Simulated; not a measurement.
# TiGe$_{2}$ under pressure: fit and missing row

TiGe$_{2}$, Fddd, a = 4.992 Å, b = 8.526 Å, c = 8.733 Å. The structure is a COD entry; whether it is the stable form wasn't checked. The program: PBEsol, PAW, 420 eV, Γ-centred 10×10×10 mesh on 6 atoms, Gaussian smearing 0.10 eV; no spin polarisation. Cell and atoms are relaxed at each pressure, and no other structure is tried.

| V (Å³/atom) | P (GPa) |
| --- | --- |
| 14.461 | 9.97 |
| ? | 4.98 |
| 15.248 | 2.00 |
| 15.487 | 0.00 |
| 15.748 | -1.99 |

Question: Take V0 = 15.487 Å³/atom, fit the third-order Birch–Murnaghan form to the other rows, and predict the missing volume.

Answer: With the Eulerian strain f = ½[(V0/V)^(2/3) − 1] and y = P/[3f(1 + 2f)^(5/2)], the form is the line y = B0 + 1.5 B0 (B0′ − 4) f. Rows (f, y): 0.02338, 126.8; 0.00521, 124.7; -0.00554, 123.1. Means f = 0.007683, y = 124.87; Σ(Δf)² = 0.0004274, ΣΔfΔy = 0.05412; the slope is their ratio. y = 123.9 + 126.6 f GPa, so B0 = 123.9 GPa and B0′ = 4 + 2 × (126.6)/(3 × 123.9) = 4.68. P = 4.98 GPa is met at f = 0.01244 (y = 125.47), so V = V0 (1 + 2f)^(−3/2) = 14.926 Å³/atom. The run gave 14.927 Å³/atom, so the fit is 0.001 Å³/atom too low, a small miss on the scale of the series.

Cost: 5 of the runs behind this (inputs of 6 atoms) needed 3.3 to 6.5 min of wall time each (median 3.8 min), on one thread of Arm Neoverse V1 or Intel Xeon Platinum 8259CL (Skylake/Cascade Lake). For example: PBEsol cell relaxation, 6.5 min. The hosts were shared with other jobs. The program was a development build.
